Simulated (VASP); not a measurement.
# NbH2: equation of state with PBE

The system is NbH2.

```xyz
3
Lattice="0.0000 2.2815 2.2815 2.2815 0.0000 2.2815 2.2815 2.2815 0.0000" Properties=species:S:1:pos:R:3 pbc="T T T"
Nb    0.0000    0.0000    0.0000
H     3.4223    3.4223    3.4223
H     1.1407    1.1407    1.1407
```

| Property | Result |
| --- | --- |
| Program | VASP 6.6.1 |
| Task | equation of state |
| Functional | PBE |
| Potentials or basis | VASP PAW PBE potentials, release 64 (Nb_sv, H) |
| Cutoff | 520 eV |
| k mesh | 10 × 10 × 10 |
| Occupations | fermi-dirac, width 0.05 eV |
| Spin | no spin polarisation |

* Equilibrium volume: 7.89 Å³/atom
* Bulk modulus: 179 GPa
* Pressure derivative of the bulk modulus: 4.1

Energy against volume, from the lowest point:
| volume (Å³/atom) | energy (meV/atom) |
| --- | --- |
| 7.442 | 15.54 |
| 7.600 | 6.22 |
| 7.759 | 1.17 |
| 7.917 | 0.00 |
| 8.076 | 2.30 |
| 8.234 | 7.76 |
| 8.392 | 16.06 |

All runs of the series together: 3 min on 1 thread of AMD EPYC 7R43 64-Core Processor (Zen 3) (shared host).
